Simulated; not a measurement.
Structure: a 20-atom cell of CsSnBr3 (Pnma) from a materials database, at its r2SCAN minimum. The symmetry is Pnma (No. 62, orthorhombic); a = 8.248 Å, b = 11.663 Å, c = 8.144 Å in the conventional setting, 39.17 Å³ an atom. Around Cs lie 9 Br at 3.74–4.43 Å; around Sn lie 6 Br at 2.94–2.95 Å; around Br lie 2 Sn at 2.95 Å and 3 Cs at 3.75–4.43 Å; around Br lie 2 Sn at 2.94 Å and 3 Cs at 3.74–3.99 Å.

```
Cs Sn Br
1.0
     8.24849    0.00000    0.00000
     0.00000   11.66325    0.00000
     0.00000    0.00000    8.14368
Cs Sn Br
4 4 12
Cartesian
  3.7818 2.9158 4.1608
  0.3424 8.7474 0.0889
  7.9061 2.9158 8.0547
  4.4667 8.7474 3.9829
  0.0000 5.8316 4.0718
  4.1242 0.0000 0.0000
  4.1242 5.8316 0.0000
  0.0000 0.0000 4.0718
  8.2206 8.7474 4.4988
  4.1522 2.9158 0.4270
  1.7675 0.3064 6.4046
  6.4809 11.3568 1.7390
  2.3567 11.3568 2.3328
  5.8918 0.3064 5.8109
  2.3567 6.1380 2.3328
  5.8918 5.5252 5.8109
  6.4809 6.1380 1.7390
  1.7675 5.5252 6.4046
  4.0963 8.7474 7.7167
  0.0279 2.9158 3.6448
```

3 runs of the program on this cell differ in the functional (and in the settings that go with it). Levels are in eV from each run's valence top; v1 is the last filled band, c1 the first empty one.

Run A, mean stress 0.0 GPa (compression positive):
```tsv
point	v2	v1	c1	c2
Γ	-0.97	0.00	1.00	1.01
X	-1.39	-1.39	1.43	1.43
S	-2.10	-2.10	2.87	2.87
Y	-0.74	-0.74	1.22	1.22
Z	-1.41	-1.41	1.42	1.42
U	-0.97	-0.97	1.42	1.42
```

Run B, mean stress +0.4 GPa (compression positive):
```tsv
point	v2	v1	c1	c2
Γ	-1.03	0.00	1.29	1.30
X	-1.46	-1.46	1.74	1.74
S	-2.24	-2.24	3.24	3.24
Y	-0.78	-0.78	1.52	1.52
Z	-1.49	-1.49	1.73	1.73
U	-1.03	-1.03	1.73	1.73
```

Run C, mean stress +0.7 GPa (compression positive):
```tsv
point	v2	v1	c1	c2
Γ	-0.90	0.00	0.81	0.82
X	-1.31	-1.31	1.25	1.25
S	-1.96	-1.96	2.65	2.65
Y	-0.71	-0.71	1.04	1.04
Z	-1.34	-1.34	1.24	1.24
U	-0.90	-0.90	1.24	1.24
```

Question: Match the runs to PBE, r2SCAN, HSE06.

Answer: A is r2SCAN, B is HSE06, C is PBE. In order of the gap: PBE 0.81, r2SCAN 1.00, HSE06 1.29 eV. The stress vanishes for r2SCAN, which relaxed the cell.

Spin-unpolarised throughout; all numbers are computed.

No spin-orbit coupling is included; it can move band edges with weight on the heavy atoms by tenths of an eV.

The program warns that its thresholds are loose for a hybrid's stress.

The meshes of the hybrids are coarse, so their gaps aren't converged to the digits shown.

Wall times with 20 atoms in the input: PBE band structure, 6.1 s; r2SCAN single point, 7.2 s; PBE relaxation, 14 s; r2SCAN relaxation, 19 s; HSE06 single point, 79 s. They ran on one NVIDIA H100 GPU, with 4 threads of AMD EPYC 7R13 (Zen 3). This isn't a like-for-like benchmark. The hosts were shared, and the program was a development build.
